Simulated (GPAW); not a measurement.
Crystal: Os.

```xyz
2
Lattice="2.7341 0.0000 0.0000 -1.3671 2.3678 0.0000 0.0000 0.0000 4.3197" Properties=species:S:1:pos:R:3 pbc="T T T"
Os    1.3671    0.7893    3.2398
Os    0.0000    1.5785    1.0799
```

| Item | Value |
| --- | --- |
| Program | GPAW 26.7.0 |
| Task | relaxation of cell and atoms |
| Functional | BLYP |
| Dispersion | D4 |
| Potentials or basis | PAW data sets generated in the run's folder for this functional |
| Cutoff | 600 eV |
| Basis | pw |
| k mesh | 11 × 11 × 6 |
| Occupations | fermi-dirac, width 0.05 eV |
| Spin | no spin polarisation |

At the start: pressure 6.4 GPa; volume 13.98 Å³/atom.

**Question.** Where does the relaxation end?

**Answer.** Over 7 steps the energy falls by 4.4 meV/atom and the volume is 14.20 Å³/atom (+1.6 %); space group P6_3/mmc (No. 194, to 0.05 Å).

Step by step:
| step | energy change (eV) | largest force (eV/Å) | pressure (GPa) | volume (Å³) |
| --- | --- | --- | --- | --- |
| 1 | 0.0000 | 0.0000 | 6.40 | 27.96 |
| 2 | -0.0069 | 0.0000 | 2.95 | 28.20 |
| 3 | -0.0080 | 0.0000 | -1.85 | 28.55 |
| 4 | -0.0082 | 0.0000 | -1.62 | 28.53 |
| 5 | -0.0085 | 0.0000 | -1.17 | 28.50 |
| 6 | -0.0088 | 0.0000 | -0.57 | 28.45 |
| 7 | -0.0088 | 0.0001 | 0.11 | 28.40 |

Final structure:
```
CELL_PARAMETERS angstrom
2.74929 0.00000 0.00000
-1.37464 2.38095 0.00000
0.00000 0.00000 4.33921
ATOMIC_POSITIONS crystal
Os 0.66667 0.33333 0.75000
Os 0.33333 0.66667 0.25000
```

Caveat: the real-space grid changes only in steps as the cell moves; pairwise dispersion overbinds metals, which lowers pressure and volume.

Run time: the BLYP+D4 cell relaxation behind this (2 atoms in its input) took 3 min on one thread of Arm Neoverse V1. The host was shared with other jobs.
